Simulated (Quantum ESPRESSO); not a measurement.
MnIr:

```
CELL_PARAMETERS angstrom
2.72590 0.00000 0.00000
0.00000 2.72590 0.00000
0.00000 0.00000 3.64300
ATOMIC_POSITIONS crystal
Ir 0.00000 0.00000 0.00000
Mn 0.50000 0.50000 0.50000
```

| Item | Value |
| --- | --- |
| Program | Quantum ESPRESSO 7.5 |
| Task | phonons |
| Functional | PBE |
| Potentials or basis | GBRV 1.5 PBE |
| Cutoff | 612 eV |
| Density cutoff | 4898 eV |
| k mesh | 8 × 8 × 6 |
| Occupations | cold, width 0.272 eV |
| Spin | collinear spin, ferromagnetic start |
| Starting moments | [0.6, 4.0] μB |
| Mixing beta | 0.3 |
| Most SCF iterations | 120 |
| SCF threshold | 4e-10 Ry |

The cell and the atoms were relaxed first, to 13.80 Å³/atom (a = 2.837 Å, b = 2.837 Å, c = 3.428 Å, α = 90.00°, β = 90.00°, γ = 90.00°), and the response was taken there.

Task: Which optical modes does the crystal have at the zone centre, and which show in infrared and Raman spectra?

Result: The optical modes are Eu + A2u. Infrared active: Eu + A2u. None is Raman active.

Optical modes at Γ, degenerate ones joined:
```
cm⁻¹  components  symmetry  active in
 195           2        Eu         IR
 227           1       A2u         IR
```

Caveat: the mesh is thin for the phonons of a metal.

The PBE phonon run behind this needed 26 min of wall time on one thread of Arm Neoverse V1. The host was shared with other jobs.
